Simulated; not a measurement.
The system is ZnCdSe2.

```xyz
4
Lattice="4.1505 0.0000 0.0000 0.0000 4.1505 0.0000 0.0000 0.0000 5.9620" Properties=species:S:1:pos:R:3 pbc="T T T"
Cd    0.0000    0.0000    0.0000
Se    2.0752    0.0000    1.6331
Se    0.0000    2.0752    4.3289
Zn    2.0752    2.0752    2.9810
```

The cell comes from a database or a generator and needn't be the stable form of this composition.

| Item | Value |
| --- | --- |
| Program | unnamed code |
| Task | single point |
| Functional | PBE |
| Potentials or basis | built-in PAW |
| Cutoff | 420 eV (not typed: the program's choice for these potentials) |
| k mesh | 7 × 7 × 5 |
| Occupations | fermi-dirac, width 0.05 eV |
| Spin | no spin polarisation |

On this cell: pressure 1.7 GPa; largest force 0.034 eV/Å; band gap on the k mesh 0.78 eV, direct.

The same run follows on a disturbed copy (atoms moved at random, drawn with an rms of 0.05 Å):

```xyz
4
Lattice="4.1505 0.0000 0.0000 0.0000 4.1505 0.0000 0.0000 0.0000 5.9620" Properties=species:S:1:pos:R:3 pbc="T T T"
Cd   -0.0282   -0.0306   -0.0541
Se    2.1016   -0.0195    1.6218
Se   -0.0212    2.0772    4.3145
Zn    2.1115    2.0991    2.9835
```

**Question.** What does the disturbed cell give?

**Answer.** The energy moves by +7.7 meV/atom; pressure 1.9 GPa; largest force 0.416 eV/Å; band gap on the k mesh 0.77 eV, direct.

Forces in eV/Å, atoms in the order of the input:
```
Cd   0.203  0.159  0.313
Se  -0.285  0.234 -0.113
Se   0.363 -0.203 -0.011
Zn  -0.281 -0.189 -0.190
```

Stress tensor (GPa, compression positive):
```
 1.57 -0.03  0.08
-0.03  2.13  0.01
 0.08  0.01  1.86
```

Caveats: odd divisions of the mesh miss points on the zone boundary, where band edges often lie, so the gap on the mesh can be too wide.

Of two timed runs behind this (PBE single point; inputs of 4 atoms), the shorter took 4.3 s of wall time and the longer 18 s, on 2 threads of Intel Xeon at 2.7 GHz. Launch command: `dft run input.yaml --threads 2 --pin off --max-ram 5120MiB --backend cpu --events-out ev --progress --plain --runs-dir out`. The hosts were shared, so the times are rough. The program was a development build.
